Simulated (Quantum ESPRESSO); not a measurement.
# TiMo (Cmmm) in Quantum ESPRESSO: notebook

The runs below take TiMo through single point, equation of state, with r2SCAN.

Everything below comes from runs of Quantum ESPRESSO 7.5. Logs are shortened: lines on timing, memory, paths and dates and some standing lists are left out, and cuts for length are marked.

## Step 1: The structure

The structure is orthorhombic, space group Cmmm (No. 65). Conventional cell: a = 3.187 Å, b = 4.721 Å, c = 4.251 Å, α = 90.00°, β = 90.00°, γ = 90.00°. Mo (site symmetry mmm) is surrounded by 4 Ti at 2.66 Å and 4 Mo at 2.85 Å. Around Ti (site symmetry mmm) lie 4 Mo at 2.66 Å and 4 Ti at 2.85 Å.

The cell comes from a database or a generator and needn't be the stable form of this composition.

## Step 2: Single point, r2SCAN, 15.03 Å³/atom

Contents of pw.in:

```
&CONTROL
  calculation = 'scf'
  prefix = 'pwscf'
  outdir = './tmp'
  pseudo_dir = './pseudo'
  tstress = .true.
  disk_io = 'nowf'
/
&SYSTEM
  ibrav = 0
  nat = 2
  ntyp = 2
  ecutwfc = 70
  nbnd = 20
  input_dft = 'r2scan'
  occupations = 'smearing'
  smearing = 'fd'
  degauss = 0.00367493
  nosym = .true.
  nr1 = 32
  nr2 = 32
  nr3 = 48
/
&ELECTRONS
  conv_thr = 1d-08
  electron_maxstep = 120
  mixing_beta = 0.5
/
ATOMIC_SPECIES
Mo    95.9500 Mo_ONCV_PBE-1.2.upf
Ti    47.8670 Ti_ONCV_PBE-1.2.upf
CELL_PARAMETERS angstrom
   1.5610409944   -2.3122374295    0.0000000000
   1.5610409944    2.3122374295    0.0000000000
   0.0000000000    0.0000000000    4.1639477367
ATOMIC_POSITIONS crystal
Mo     0.0000000000    0.0000000000    0.0000000000
Ti     0.5000000000    0.5000000000    0.5000000000
K_POINTS automatic
8 8 5 0 0 0
```

Potentials or basis: SG15 PBE 1.2.

Command:

```bash
> OMP_NUM_THREADS=1 mpirun -n 2 pw.x -nk 2 -in pw.in > pw.out
```

pw.out:

```text
This program is part of the open-source Quantum ESPRESSO suite
     for quantum simulation of materials; please cite
         "P. Giannozzi et al., J. Phys.:Condens. Matter 21 395502 (2009);
         "P. Giannozzi et al., J. Phys.:Condens. Matter 29 465901 (2017);
         "P. Giannozzi et al., J. Chem. Phys. 152 154105 (2020);
     in publications or presentations arising from this work. More details at

     IMPORTANT: XC functional enforced from input :
     Exchange-correlation= R2SCAN
                           (   0   0   0   0   0 497 498)
     Any further DFT definition will be discarded
     Please, verify this is what you really want

     K-points division:     npool     =       2
     Subspace diagonalization in iterative solution of the eigenvalue problem:
     a serial algorithm will be used

     G-vector sticks info
     --------------------
     sticks:   dense  smooth     PW     G-vecs:    dense   smooth      PW
     Sum         573     573    177                16025    16025    2863

     Using Slab Decomposition

     bravais-lattice index     =            0
     lattice parameter (alat)  =       5.2721  a.u.
     unit-cell volume          =     202.8517 (a.u.)^3
     number of atoms/cell      =            2
     number of atomic types    =            2
     number of electrons       =        26.00
     number of Kohn-Sham states=           20
     kinetic-energy cutoff     =      70.0000  Ry
     charge density cutoff     =     280.0000  Ry
     scf convergence threshold =      1.0E-08
     mixing beta               =       0.5000
     number of iterations used =            8  plain     mixing
     Exchange-correlation= R2SCAN
                           (   0   0   0   0   0 497 498)

     celldm(1)=   5.272062  celldm(2)=   0.000000  celldm(3)=   0.000000
     celldm(4)=   0.000000  celldm(5)=   0.000000  celldm(6)=   0.000000

     crystal axes: (cart. coord. in units of alat)
               a(1) = (   0.559542  -0.828802   0.000000 )
               a(2) = (   0.559542   0.828802   0.000000 )
               a(3) = (   0.000000   0.000000   1.492532 )

     reciprocal axes: (cart. coord. in units 2 pi/alat)
               b(1) = (  0.893588 -0.603280  0.000000 )
               b(2) = (  0.893588  0.603280 -0.000000 )
               b(3) = ( -0.000000  0.000000  0.670002 )

     PseudoPot. # 1 for Mo read from file:
     Mo_ONCV_PBE-1.2.upf
     Pseudo is Norm-conserving, Zval = 14.0
     Generated using ONCVPSP code by D. R. Hamann
     Using radial grid of  602 points,  6 beta functions with:
                l(1) =   0
                l(2) =   0
                l(3) =   1
                l(4) =   1
                l(5) =   2
                l(6) =   2

     PseudoPot. # 2 for Ti read from file:
     Ti_ONCV_PBE-1.2.upf
     Pseudo is Norm-conserving, Zval = 12.0
     Generated using ONCVPSP code by D. R. Hamann
     Using radial grid of  602 points,  6 beta functions with:
                l(1) =   0
                l(2) =   0
                l(3) =   1
                l(4) =   1
                l(5) =   2
                l(6) =   2

     atomic species   valence    mass     pseudopotential
     Mo               14.00    95.95000     Mo( 1.00)
     Ti               12.00    47.86700     Ti( 1.00)

     No symmetry found

   Cartesian axes

     site n.     atom                  positions (alat units)
         1        Mo     tau(   1) = (   0.0000000   0.0000000   0.0000000  )
         2        Ti     tau(   2) = (   0.5595420   0.0000000   0.7462660  )

     number of k points=   162  Fermi-Dirac smearing, width (Ry)=  0.0037

     Number of k-points >= 100: set verbosity='high' to print them.

     Dense  grid:    16025 G-vectors     FFT dimensions: (  32,  32,  48)

     WARNING: libxc functional with ID  497 depends
      on external parameters: check the user_guide of
      QE if you need to modify them or to check their
      default values.

     WARNING: libxc functional with ID  498 depends
      on external parameters: check the user_guide of
      QE if you need to modify them or to check their
      default values.

     Initial potential from superposition of free atoms

     starting charge      25.7996, renormalised to      26.0000
     Starting wfcs are random

     Self-consistent Calculation

     iteration #  1     ecut=    70.00 Ry     beta= 0.50
     Davidson diagonalization with overlap
     ethr =  1.00E-02,  avg # of iterations =  9.0

     total energy              =    -252.45439393 Ry
     estimated scf accuracy    <      17.58355992 Ry

     iteration #  2     ecut=    70.00 Ry     beta= 0.50
     Davidson diagonalization with overlap
     ethr =  1.00E-02,  avg # of iterations =  1.0

     total energy              =    -252.17291263 Ry
     estimated scf accuracy    <       4.75536204 Ry

     iteration #  3     ecut=    70.00 Ry     beta= 0.50
     Davidson diagonalization with overlap
     ethr =  1.00E-02,  avg # of iterations =  2.0

     total energy              =    -252.06140963 Ry
     estimated scf accuracy    <      11.96892093 Ry

     iteration #  4     ecut=    70.00 Ry     beta= 0.50
     Davidson diagonalization with overlap
     ethr =  1.00E-02,  avg # of iterations =  1.2

     total energy              =    -252.55476075 Ry
     estimated scf accuracy    <       0.25818259 Ry

     iteration #  5     ecut=    70.00 Ry     beta= 0.50
     Davidson diagonalization with overlap
     ethr =  9.93E-04,  avg # of iterations =  1.9

     total energy              =    -252.56216844 Ry
     estimated scf accuracy    <       0.00818931 Ry

     iteration #  6     ecut=    70.00 Ry     beta= 0.50
     Davidson diagonalization with overlap
     ethr =  3.15E-05,  avg # of iterations =  3.1

     total energy              =    -252.56301522 Ry
     estimated scf accuracy    <       0.01060968 Ry

     iteration #  7     ecut=    70.00 Ry     beta= 0.50
     Davidson diagonalization with overlap
     ethr =  3.15E-05,  avg # of iterations =  1.0

     total energy              =    -252.56351477 Ry
     estimated scf accuracy    <       0.00212553 Ry

     iteration #  8     ecut=    70.00 Ry     beta= 0.50
     Davidson diagonalization with overlap
     ethr =  8.18E-06,  avg # of iterations =  1.0

     total energy              =    -252.56358900 Ry
     estimated scf accuracy    <       0.00003559 Ry

     iteration #  9     ecut=    70.00 Ry     beta= 0.50
     Davidson diagonalization with overlap
     ethr =  1.37E-07,  avg # of iterations =  1.2

     total energy              =    -252.56358953 Ry
     estimated scf accuracy    <       0.00000841 Ry

     iteration # 10     ecut=    70.00 Ry     beta= 0.50
     Davidson diagonalization with overlap
     ethr =  3.23E-08,  avg # of iterations =  1.5

     total energy              =    -252.56358994 Ry
     estimated scf accuracy    <       0.00000640 Ry

     iteration # 11     ecut=    70.00 Ry     beta= 0.50
     Davidson diagonalization with overlap
     ethr =  2.46E-08,  avg # of iterations =  1.0

     total energy              =    -252.56359017 Ry
     estimated scf accuracy    <       0.00000042 Ry

     iteration # 12     ecut=    70.00 Ry     beta= 0.50
     Davidson diagonalization with overlap
     ethr =  1.61E-09,  avg # of iterations =  1.0

     total energy              =    -252.56359017 Ry
     estimated scf accuracy    <       0.00000008 Ry

     iteration # 13     ecut=    70.00 Ry     beta= 0.50
     Davidson diagonalization with overlap
     ethr =  2.89E-10,  avg # of iterations =  1.1

     End of self-consistent calculation

     Number of k-points >= 100: set verbosity='high' to print the bands.

     the Fermi energy is    18.7159 ev

!    total energy              =    -252.56359017 Ry
     estimated scf accuracy    <          3.8E-09 Ry
     smearing contrib. (-TS)   =      -0.00136951 Ry
     internal energy E=F+TS    =    -252.56222067 Ry

     The total energy is F=E-TS. E is the sum of the following terms:
     one-electron contribution =     -52.08188043 Ry
     hartree contribution      =      39.33971031 Ry
     xc contribution           =     -30.13594978 Ry
     ewald contribution        =    -209.68410077 Ry

     convergence has been achieved in  13 iterations

     Computing stress (Cartesian axis) and pressure

          total   stress  (Ry/bohr**3)                   (kbar)     P=       98.85
   0.00061979   0.00000000  -0.00000000           91.17        0.00       -0.00
   0.00000000   0.00063381   0.00000000            0.00       93.24        0.00
  -0.00000000   0.00000000   0.00076221           -0.00        0.00      112.13

=------------------------------------------------------------------------------=
   JOB DONE.
=------------------------------------------------------------------------------=
```

It took 2 min on 2 MPI ranks of Intel Xeon Platinum 8488C (Sapphire Rapids), shared host; peak memory 0.24 GiB.

Results:

```yaml
Free_energy: -3436.3027 eV
Pressure: 9.9 GPa
Band_gap_on_the_k_mesh: none (metal or under the smearing width)
```

Caveat: the potentials were made for another functional, which shifts forces and pressure.

## Step 3: Single point, r2SCAN, 15.35 Å³/atom

Changes to pw.in since step 2:

```diff
@@ -32,5 +32,5 @@
 CELL_PARAMETERS angstrom
-   1.5610409944   -2.3122374295    0.0000000000
-   1.5610409944    2.3122374295    0.0000000000
-   0.0000000000    0.0000000000    4.1639477367
+   1.5720346031   -2.3285213281    0.0000000000
+   1.5720346031    2.3285213281    0.0000000000
+   0.0000000000    0.0000000000    4.1932722785
 ATOMIC_POSITIONS crystal
```

Potentials or basis: SG15 PBE 1.2.

Command:

```bash
> OMP_NUM_THREADS=1 mpirun -n 2 pw.x -nk 2 -in pw.in > pw.out
```

It took 2 min on 2 MPI ranks of Intel Xeon Platinum 8488C (Sapphire Rapids), shared host; peak memory 0.24 GiB.

The run converged. Its results:

```
Free energy            : -3436.3332 eV
Pressure               : 5.4 GPa
Band gap on the k mesh : none (metal or under the smearing width)
```

Caveat: the potentials were made for another functional, which shifts forces and pressure.

## Step 4: Single point, r2SCAN, 15.67 Å³/atom

Changes to pw.in since step 3:

```diff
@@ -32,5 +32,5 @@
 CELL_PARAMETERS angstrom
-   1.5720346031   -2.3285213281    0.0000000000
-   1.5720346031    2.3285213281    0.0000000000
-   0.0000000000    0.0000000000    4.1932722785
+   1.5828765636   -2.3445806034    0.0000000000
+   1.5828765636    2.3445806034    0.0000000000
+   0.0000000000    0.0000000000    4.2221923116
 ATOMIC_POSITIONS crystal
```

Command:

```bash
> OMP_NUM_THREADS=1 mpirun -n 2 pw.x -nk 2 -in pw.in > pw.out
```

Wall time 2 min (2 MPI ranks of Intel Xeon Platinum 8488C (Sapphire Rapids), shared host); peak memory 0.24 GiB.

The run converged. Its results:

```yaml
Free_energy: -3436.3467 eV
Pressure: 1.4 GPa
Band_gap_on_the_k_mesh: none (metal or under the smearing width)
```

Caveat: the potentials were made for another functional, which shifts forces and pressure.

## Step 5: Single point, r2SCAN, 15.99 Å³/atom

Changes to pw.in since step 4:

```diff
@@ -32,5 +32,5 @@
 CELL_PARAMETERS angstrom
-   1.5828765636   -2.3445806034    0.0000000000
-   1.5828765636    2.3445806034    0.0000000000
-   0.0000000000    0.0000000000    4.2221923116
+   1.5935720000   -2.3604228448    0.0000000000
+   1.5935720000    2.3604228448    0.0000000000
+   0.0000000000    0.0000000000    4.2507215034
 ATOMIC_POSITIONS crystal
```

Command:

```bash
> OMP_NUM_THREADS=1 mpirun -n 2 pw.x -nk 2 -in pw.in > pw.out
```

Run time: 2.1 min. Hardware: 2 MPI ranks of Intel Xeon Platinum 8488C (Sapphire Rapids), shared host; peak memory 0.24 GiB.

Results (log left out):

```yaml
Free_energy: -3436.3448 eV
Pressure: -2.3 GPa
Band_gap_on_the_k_mesh: none (metal or under the smearing width)
```

Caveat: the potentials were made for another functional, which shifts forces and pressure.

## Step 6: Single point, r2SCAN, 16.31 Å³/atom

Changes to pw.in since step 5:

```diff
@@ -32,5 +32,5 @@
 CELL_PARAMETERS angstrom
-   1.5935720000   -2.3604228448    0.0000000000
-   1.5935720000    2.3604228448    0.0000000000
-   0.0000000000    0.0000000000    4.2507215034
+   1.6041257645   -2.3760552397    0.0000000000
+   1.6041257645    2.3760552397    0.0000000000
+   0.0000000000    0.0000000000    4.2788727973
 ATOMIC_POSITIONS crystal
```

Potentials or basis: SG15 PBE 1.2.

Command:

```bash
> OMP_NUM_THREADS=1 mpirun -n 2 pw.x -nk 2 -in pw.in > pw.out
```

Wall time 2.2 min (2 MPI ranks of Intel Xeon Platinum 8488C (Sapphire Rapids), shared host); peak memory 0.26 GiB.

Results (log left out):

```yaml
Free_energy: -3436.3288 eV
Pressure: -5.7 GPa
Band_gap_on_the_k_mesh: none (metal or under the smearing width)
```

Caveat: the potentials were made for another functional, which shifts forces and pressure.

## Step 7: Single point, r2SCAN, 16.63 Å³/atom

Changes to pw.in since step 6:

```diff
@@ -32,5 +32,5 @@
 CELL_PARAMETERS angstrom
-   1.6041257645   -2.3760552397    0.0000000000
-   1.6041257645    2.3760552397    0.0000000000
-   0.0000000000    0.0000000000    4.2788727973
+   1.6145424575   -2.3914846022    0.0000000000
+   1.6145424575    2.3914846022    0.0000000000
+   0.0000000000    0.0000000000    4.3066584642
 ATOMIC_POSITIONS crystal
```

Command:

```bash
> OMP_NUM_THREADS=1 mpirun -n 2 pw.x -nk 2 -in pw.in > pw.out
```

It took 2.1 min on 2 MPI ranks of Intel Xeon Platinum 8488C (Sapphire Rapids), shared host; peak memory 0.26 GiB.

Results (log left out):

- Free energy: -3436.2999 eV
- Pressure: -8.8 GPa
- Band gap on the k mesh: none (metal or under the smearing width)

Caveat: the potentials were made for another functional, which shifts forces and pressure.

## Step 8: Single point, r2SCAN, 16.95 Å³/atom

Changes to pw.in since step 7:

```diff
@@ -32,5 +32,5 @@
 CELL_PARAMETERS angstrom
-   1.6145424575   -2.3914846022    0.0000000000
-   1.6145424575    2.3914846022    0.0000000000
-   0.0000000000    0.0000000000    4.3066584642
+   1.6248264447   -2.4067173989    0.0000000000
+   1.6248264447    2.4067173989    0.0000000000
+   0.0000000000    0.0000000000    4.3340901494
 ATOMIC_POSITIONS crystal
```

Command:

```bash
> OMP_NUM_THREADS=1 mpirun -n 2 pw.x -nk 2 -in pw.in > pw.out
```

Wall time 2.4 min (2 MPI ranks of Intel Xeon Platinum 8488C (Sapphire Rapids), shared host); peak memory 0.26 GiB.

It converged, with:

```yaml
Free_energy: -3436.2595 eV
Pressure: -11.5 GPa
Band_gap_on_the_k_mesh: none (metal or under the smearing width)
```

Caveat: the potentials were made for another functional, which shifts forces and pressure.

## Step 9: Equation of state, r2SCAN

Potentials or basis: SG15 PBE 1.2.

No new run: the results of the series are fitted here.

Results:

```
Equilibrium volume                        : 15.79 Å³/atom
Bulk modulus at fixed shape and positions : 185 GPa
Pressure derivative of the bulk modulus   : 3.7
```

Energy against volume, from the lowest point:
```
volume (Å³/atom)  energy (meV/atom)
          15.030              22.00
          15.350               6.75
          15.669               0.00
          15.989               0.97
          16.309               8.97
          16.629              23.38
          16.948              43.62
```

Caveat: the potentials were made for another functional, which shifts forces and pressure; the cell was scaled at fixed shape and fractional positions, which overstates the stiffness of a crystal with free parameters, most of all of layers and chains.
